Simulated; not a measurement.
# Sr$_{2}$Rh under strain

Computed with DFT PBE, scalar-relativistic, plane waves, PAW. Run with 420 eV cutoff, 8×8×6 k-mesh, Gaussian smearing of 0.10 eV, no spin polarisation.

Starting point, cell and atoms relaxed:

```xyz
6
Lattice="3.6729 3.6729 0.0000 -3.6729 3.6729 0.0000 0.0000 0.0000 7.3457" Properties=species:S:1:pos:R:3 pbc="T T T"
Sr    1.8364    1.8364    5.5093
Sr   -1.8364    1.8364    5.5093
Sr   -1.8364    1.8364    1.8364
Sr    1.8364    1.8364    1.8364
Rh    0.0000    0.0000    0.0000
Rh    0.0000    3.6729    3.6729
```

Deformation: all cell vectors scaled alike, the atoms relaxed, all within the symmetry that the strain leaves. Energies are extrapolated to zero smearing.

| strain (%) | ΔE (meV/atom) | a (Å) | b (Å) | c (Å) |
| --- | --- | --- | --- | --- |
| -4.5 | 66.0 | 4.960 | 4.960 | 7.015 |
| -3.0 | 28.0 | 5.038 | 5.038 | 7.125 |
| -1.5 | 6.7 | 5.116 | 5.116 | 7.236 |
| +0.0 | 0.0 | 5.194 | 5.194 | 7.346 |
| +1.5 | 6.2 | 5.272 | 5.272 | 7.456 |
| +3.0 | 23.6 | 5.350 | 5.350 | 7.566 |
| +4.5 | 51.0 | 5.428 | 5.428 | 7.676 |

Q: What stiffness (1/V) d²E/dε² at zero strain does a cubic fit over all points give?

A: A cubic fit gives (1/V) d²E/dε² = 281 GPa at zero strain (nine times the bulk modulus at fixed shape).

Run times: 7 of the runs behind this (PBE single point; inputs of 6 atoms) needed 29 to 43 s of wall time each (median 32 s), on one thread (processor not recorded). The program was a development build.
